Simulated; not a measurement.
**YCl: single point with PBEsol**

Crystal: YCl.

```xyz
4
Lattice="1.8761 1.0832 9.1750 -1.8761 1.0832 9.1750 0.0000 -2.1664 9.1750" Properties=species:S:1:pos:R:3 pbc="T T T"
Y     0.0000    0.0000   21.5568
Y     0.0000    0.0000    5.9682
Cl    0.0000    0.0000   16.8370
Cl    0.0000    0.0000   10.6880
```

```
Program             : unnamed code
Task                : single point
Functional          : PBEsol
Potentials or basis : built-in PAW
Cutoff              : 420 eV (not typed: the program's choice for these potentials)
k mesh              : 8 × 8 × 8
Occupations         : fermi-dirac, width 0.05 eV
Spin                : no spin polarisation
```

| Property | Result |
| --- | --- |
| Pressure | -0.6 GPa |
| Largest force | 0.146 eV/Å |
| Band gap on the k mesh | none (metal or under the smearing width) |

Forces on the atoms (eV/Å):
```
Y    0.000  0.000 -0.146
Y    0.000  0.000  0.146
Cl   0.000  0.000 -0.036
Cl   0.000  0.000  0.036
```

Stress tensor (GPa, compression positive):
```
-1.31  0.00  0.00
 0.00 -1.31  0.00
 0.00  0.00  0.75
```

Levels at points of the mesh, in eV from the Fermi level:
| k point | band 14 | band 15 | band 16 | band 17 | band 18 | band 19 | band 20 | band 21 | band 22 |
| --- | --- | --- | --- | --- | --- | --- | --- | --- | --- |
| (0.00, 0.00, 0.00) | -4.29 | -4.17 | -4.17 | -2.05 | 0.05 | 1.73 | 1.73 | 1.99 | 2.28 |
| (0.00, 0.00, -0.50) | -4.65 | -4.60 | -4.44 | -0.51 | -0.26 | -0.03 | 1.08 | 2.48 | 3.97 |
| (0.00, -0.50, -0.50) | -4.66 | -4.62 | -4.41 | -0.64 | -0.15 | -0.08 | 1.19 | 2.44 | 4.43 |
| (-0.50, -0.50, -0.50) | -4.26 | -4.20 | -4.20 | -1.66 | -0.25 | 1.69 | 1.69 | 1.88 | 2.34 |

Wall time 3.8 s on 2 threads of Arm Neoverse V2, on a shared host, peak memory 0.44 GiB.

Caveat: the PAW data sets come from PBE, with cores solved anew for the run's functional, which leaves a small shift of forces and pressure.
